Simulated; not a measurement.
**Two-dimensional strain map in YSb**

Method: DFT PBE, scalar-relativistic, plane waves, PAW. Cutoff 420 eV, Γ-centred 14×14×14 k-points, Gaussian smearing of 0.15 eV. No spin polarisation. Energies are free energies at this smearing, counted from the undisturbed cell; pressure is positive in compression.

The starting cell (as given, not relaxed at this level; it stands at 0.4 GPa, and it needn't be the usual structure):

```yaml
crystal:
  lattice:
    - [0.00000, 3.09500, 3.09500]
    - [3.09500, 0.00000, 3.09500]
    - [3.09500, 3.09500, 0.00000]
  atoms:
    - { symbol: Y, position: [0.50000, 0.50000, 0.50000] }
    - { symbol: Sb, position: [0.00000, 0.00000, 0.00000] }
```

The cell is strained by p along both x and y and by q along z, fractional coordinates fixed. Points are written (p, q).

Energy above the undisturbed cell in meV/atom (a dash: not computed):

```csv
p \ q,-0.050,0.000,0.050
-0.050,161.0,100.0,108.8
0.000,?,0.0,24.2
0.050,?,56.9,–
```

(1) Fill in the withheld energies.

## Answers

(1) (0.000, -0.050): 46.4; (0.050, -0.050): 87.1.

Cost: 8 of the runs behind this (PBE single point; inputs of 2 atoms) took 4.8 to 16 s of wall time each (median 12 s), on one thread (processor not recorded). Launch command: `dft run input.yaml --threads 1 --pin off --max-ram 1228MiB --backend cpu --events-out ev --progress --plain --runs-dir out`. The program was a development build.
